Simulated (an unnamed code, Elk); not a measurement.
# SnO$_{2}$: Kohn–Sham core eigenvalues

```yaml
crystal:
  lattice:
    - [4.73735, 0.00000, 0.00000]
    - [0.00000, 4.73735, 0.00000]
    - [0.00000, 0.00000, 3.18640]
  atoms:
    - { symbol: Sn, position: [0.00000, 0.00000, 0.00000] }
    - { symbol: Sn, position: [0.50000, 0.50000, 0.50000] }
    - { symbol: O, position: [0.30562, 0.30562, 0.00000] }
    - { symbol: O, position: [0.19438, 0.80562, 0.50000] }
    - { symbol: O, position: [0.69438, 0.69438, 0.00000] }
    - { symbol: O, position: [0.80562, 0.19438, 0.50000] }
```

Atom numbers follow the list: Sn1, Sn2, O3, O4, O5, O6.

The cell comes from COD entry 2101853, which wasn't checked; take it as a given geometry.

Method: Elk 11.2.3 with local patches, DFT, PBE, all-electron APW+lo, Dirac cores, scalar-relativistic bands.

Settings: a Γ-centred 4×4×6 k mesh, Fermi–Dirac smearing of 0.0272 eV, R·Kmax = 7.5 on the mean sphere radius, lmax = 10, no spin polarisation; the unnamed code's LAPW agrees with Elk's plain run of this crystal within 0.15 eV in the gap (where the two part, Elk's levels and gaps are left out).

Levels are Kohn–Sham eigenvalues in eV below the valence-band top. Cores are solved by the Dirac equation on point nuclei, without Breit or QED terms; the bands are scalar-relativistic. These are initial-state values: measured binding energies are usually larger (except deep s levels of the heaviest atoms), while splittings and shifts carry over better.

Sn1 (sphere radius 2.09 bohr, 46.73 e inside): 1s 28989.7, 2s 4369.9, 2p1/2 4081.4, 2p3/2 3850.8, 3s 838.37, 3p1/2 721.19, 3p3/2 679.07, 3d3/2 472.01, 3d5/2 463.32, 4s 127.79
O3 (sphere radius 1.45 bohr, 6.72 e inside): 1s 504.31

Q: What are the spin–orbit splittings of the core shells of Sn1?

A: 2p 230.6 eV, 3p 42.1 eV, 3d 8.7 eV.

Shifts from these values (positive: deeper below the valence-band top) under changes of the run:

| change | Sn1 1s (eV) | Sn1 4s (eV) | O3 1s (eV) |
| --- | --- | --- | --- |
| volume scaled by 0.94 | -0.32 | -0.23 | -0.15 |
| volume scaled by 0.98 | -0.10 | -0.07 | -0.05 |
| volume scaled by 1.01 | +0.05 | +0.04 | +0.02 |
| volume scaled by 1.04 | +0.19 | +0.14 | +0.09 |
| volume scaled by 0.96 | ? | -0.15 | -0.10 |
| volume scaled by 0.99 | -0.05 | -0.04 | -0.02 |
| volume scaled by 1.02 | +0.10 | +0.07 | +0.05 |
| volume scaled by 1.06 | ? | +0.21 | +0.13 |

Q: What belongs in the row "volume scaled by 0.96", column "Sn1 1s (eV)"?

A: -0.21.

Q: What belongs in the row "volume scaled by 1.06", column "Sn1 1s (eV)"?

A: +0.28.

Wall-clock times with 6 atoms in the input: unnamed code, 96 s on 2 threads of Arm Neoverse V2. The times give a sense of scale. The hosts were shared with other jobs. The unnamed code was a development build.
